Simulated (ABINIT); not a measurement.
Crystal: BaO2.

```
CELL_PARAMETERS angstrom
-1.90080 1.90080 3.38930
1.90080 -1.90080 3.38930
1.90080 1.90080 -3.38930
ATOMIC_POSITIONS crystal
Ba 0.00000 0.00000 0.00000
O 0.60930 0.60930 0.00000
O 0.39070 0.39070 0.00000
```

Program: ABINIT 10.8.3 (patched build). Alike in all runs: task band structure; no spin polarisation; cell as given; k mesh 10 × 10 × 10; smearing fermi-dirac 0.05 eV.

Order these runs on this cell by their pressure, lowest first.
A. level r2SCAN; potentials or basis JTH PAW PBE v2.0; cutoff (eV) 762; fine-grid cutoff 1360.57 eV
B. level PBEsol; potentials or basis JTH PAW PBE v2.0; cutoff (eV) 626; fine-grid cutoff 1224.51 eV
C. level LDA; potentials or basis JTH PAW LDA v2.0; cutoff (eV) 626; fine-grid cutoff 1224.51 eV

C (-3.7 GPa), B (-0.3 GPa), A (2.2 GPa).

Caveats: this set's barium file shifts pressures by 1.5 GPa and gaps by 0.1 eV against other sets; the atomic spheres overlap; the PAW data sets were made with another functional, which shifts forces and pressure a little (some runs).

Runs at the PBE level aren't shown here.

Wall-clock times with 3 atoms in the input: LDA band structure, 2.5 min on one thread of Arm Neoverse V2; PBEsol band structure, 2.7 min on one thread of Arm Neoverse V2; r2SCAN band structure, 8.1 min on one thread of Intel Xeon 6975P-C (Granite Rapids). This isn't a like-for-like benchmark. The hosts were shared with other jobs, which can slow a run.
